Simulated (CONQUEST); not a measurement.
AlAs under changes of volume

One of the cells (22.675 Å³/atom); the others are scaled copies at fixed shape and fractional positions:

```xyz
4
Lattice="4.0028 0.0000 0.0000 0.0000 4.0028 0.0000 0.0000 0.0000 5.6608" Properties=species:S:1:pos:R:3 pbc="T T T"
As    0.0000    2.0014    1.4152
As    2.0014    0.0000    4.2456
Al    0.0000    0.0000    0.0000
Al    2.0014    2.0014    2.8304
```

```yaml
Program: CONQUEST 1.3
Functional: LDA
Potentials_or_basis: PseudoDojo NC LDA, DZP, grid of 40 × 40 × 60 points
k_mesh: 7 × 7 × 5
Occupations: fermi-dirac, width 0.05 eV
Spin: no spin polarisation
```

```csv
volume (Å³/atom),energy over the lowest point (meV/atom),pressure (GPa),gap on the mesh (eV)
21.314,?,?,?
21.768,4.25,2.3,1.25
22.221,0.03,0.7,1.29
22.675,0.00,-0.7,1.32
23.128,4.03,-2.1,1.35
23.582,11.97,-3.4,1.38
24.035,23.09,-4.4,1.41
```

Task: What does the run at 21.314 Å³/atom give?

Result: Energy over the lowest point 13.46 meV/atom; pressure 4.4 GPa; gap on the mesh 1.21 eV.

Worked out: A Birch-Murnaghan fit of order 3 (a polynomial in V^(-2/3)) to the other rows has its minimum at 22.44 Å³/atom with B0 = V·E''(V) = 73 GPa and B' = 2.8. It gives 13.26 meV/atom at 21.314 Å³/atom, against the run's 13.46, and -dE/dV = 4.0 GPa, against 4.4. A straight line through the other rows of the gap, of slope 1.59 eV per unit of ln V, extrapolates to 1.22 eV, against the run's 1.21.

Energies are extrapolated to zero smearing.

Caveats: an odd mesh through Γ misses points on the zone boundary, where band edges often lie; the basis of atomic orbitals isn't converged, which shifts pressures, moduli and gaps; the run breaks the cell's symmetry a little (some runs). Spin-orbit coupling on As is left out.

Run times: 7 timed runs behind this (LDA equation of state) took 34 to 40 s of wall time each (median 38 s), on one thread of Intel Xeon 6975P-C (Granite Rapids). Launch command: `Conquest`. The hosts were shared with other jobs.
